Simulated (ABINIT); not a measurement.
Crystal: TaN.

```
Ta N
1.0
     0.00000    2.21132    2.21132
     2.21132    0.00000    2.21132
     2.21132    2.21132    0.00000
Ta N
1 1
Cartesian
  2.2113 2.2113 2.2113
  0.0000 0.0000 0.0000
```

The cell comes from a database or a generator and needn't be the stable form of this composition.

Program: ABINIT 10.8.3 (patched build). Alike in all runs: task band structure; potentials or basis JTH PAW PBE v2.0; cell as given; k mesh 10 × 10 × 10; cutoff (eV) 707; smearing fermi-dirac 0.05 eV.

Order these runs on this cell by their pressure, lowest first.
A. level PW91; spin off
B. level BLYP; spin SOC, no magnetisation
C. level PBEsol; spin off

C (-10.5 GPa), A (-1.5 GPa), B (10.7 GPa).

Caveats: the PAW data sets were made with another functional, which shifts forces and pressure a little.

Runs at the PBE level aren't shown here.

Wall-clock times with 2 atoms in the input: PBEsol band structure, 80 s; PW91 band structure, 81 s; BLYP band structure with spin-orbit coupling, 6.7 min. They ran on one thread of Arm Neoverse V1. Each time covers all that its run computed. The hosts were shared with other jobs.
